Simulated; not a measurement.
Set up this calculation, as the native input.

```yaml
Task: single point
Functional: PBE
Potentials_or_basis: all-electron LAPW, scalar-relativistic
Cutoff: 335 eV (chosen from the basis error)
Basis_error_allowed: 0.001 eV/atom
k_mesh: 6 × 6 × 6
Occupations: fermi-dirac, width 0.05 eV
Spin: no spin polarisation
```

GeSe2:

```
Se Ge
1.0
    -2.96832    2.96832    4.78565
     2.96832   -2.96832    4.78565
     2.96832    2.96832   -4.78565
Se Ge
4 2
Direct
  0.11296 0.12500 0.48796
  0.87500 0.36296 0.98796
  0.37500 0.88704 0.01204
  0.63704 0.62500 0.51204
  0.00000 0.00000 0.00000
  0.75000 0.25000 0.50000
```

The cell comes from a database or a generator and needn't be the stable form of this composition.

One way to write it, as run:

input.yaml

```yaml
crystal:
  lattice:
    - [-2.9683150457, 2.9683150457, 4.7856540259]
    - [2.9683150457, -2.9683150457, 4.7856540259]
    - [2.9683150457, 2.9683150457, -4.7856540259]
  atoms:
    - { symbol: Se, position: [0.11295678, 0.125, 0.48795678] }
    - { symbol: Se, position: [0.875, 0.36295678, 0.98795678] }
    - { symbol: Se, position: [0.375, 0.88704322, 0.01204322] }
    - { symbol: Se, position: [0.63704322, 0.625, 0.51204322] }
    - { symbol: Ge, position: [0.0, 0.0, 0.0] }
    - { symbol: Ge, position: [0.75, 0.25, 0.5] }
kpoints:
  mp_grid: { grid: [6, 6, 6] }
scf:
  occupations: { method: fermi_dirac, width: 0.05 }
hamiltonian:
  xc: pbe
  pseudopotentials: { kind: all_electron, lapw: { basis_error: 0.001 } }
output:
  forces: true
  stress: true
  eigenvalues: true
  populations: true
```

Potentials or basis: all-electron LAPW, scalar-relativistic.

Command:

```bash
$ dft run input.yaml --threads 4 --pin off --max-ram 12288MiB --backend cpu --events-out ev --progress --plain --runs-dir out
```

Results of the run:

| Item | Value |
| --- | --- |
| Pressure | 2.1 GPa |
| Largest force | 0.291 eV/Å |
| Band gap on the k mesh | 1.67 eV, indirect (least direct gap 1.82 eV) |
| Loewdin charges | Se -0.12; Ge +0.40 e |

Caveat: the atomic charges don't sum to the cell's charge.

It took 98 s on 4 threads of Arm Neoverse V1, on a shared host, peak memory 1.2 GiB.
